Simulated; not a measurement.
**ScS: convergence with k mesh**

Input of the first run (k mesh 3 × 3 × 3); the others differ in this setting and in those tied to it:

File input.yaml:

```yaml
crystal:
  lattice:
    - [0.0, 2.583, 2.583]
    - [2.583, 0.0, 2.583]
    - [2.583, 2.583, 0.0]
  atoms:
    - { symbol: Sc, position: [0.5, 0.5, 0.5] }
    - { symbol: S, position: [0.0, 0.0, 0.0] }
hamiltonian:
  xc: pbesol
  pseudopotentials: { kind: paw, level: accurate }
kpoints:
  mp_grid: { grid: [3, 3, 3] }
scf:
  occupations: { method: cold, width: 0.05 }
output:
  forces: true
  stress: true
  eigenvalues: true
```

Potentials or basis: built-in PAW earlier set.

The run is started by

```bash
$ dft run input.yaml --threads 2 --pin off --max-ram 5632MiB --backend cpu --events-out ev --progress --plain --runs-dir out
```

Hardware: 2 threads of Arm Neoverse V1 (shared host).

Q: The values tried are 3 × 3 × 3, 4 × 4 × 4, 5 × 5 × 5, 7 × 7 × 7, 8 × 8 × 8, 10 × 10 × 10, 12 × 12 × 12, 15 × 15 × 15, loosest first. From which on does the pressure stay within 0.1 GPa of the tightest run that finished?

A: From 10 × 10 × 10 on.

```csv
k mesh,"energy less the tightest run, at zero smearing (meV/atom)",pressure (GPa),SCF cycles,CPU time (s),peak memory (GiB)
3 × 3 × 3,34.50,-0.66,6,1.3,0.32
4 × 4 × 4,6.22,-1.00,7,1.5,0.33
5 × 5 × 5,2.60,-1.07,6,2,0.34
7 × 7 × 7,2.21,-1.18,6,3,0.37
8 × 8 × 8,7.43,-1.10,6,4,0.38
10 × 10 × 10,0.61,-1.23,6,6.1,0.41
12 × 12 × 12,-2.35,-1.22,6,8.7,0.44
15 × 15 × 15,0.00,-1.21,6,14,0.51
```

Not settled before the last step: the energy (to 1 meV/atom). Meshes of other sizes hit other points, so gaps and Fermi surfaces needn't settle smoothly. The tightest run that finished is the yardstick and may itself not be fully converged.

Caveat, for the tightest run too: the PAW data sets come from PBE, with cores solved anew for the run's functional, which leaves a small shift of forces and pressure.
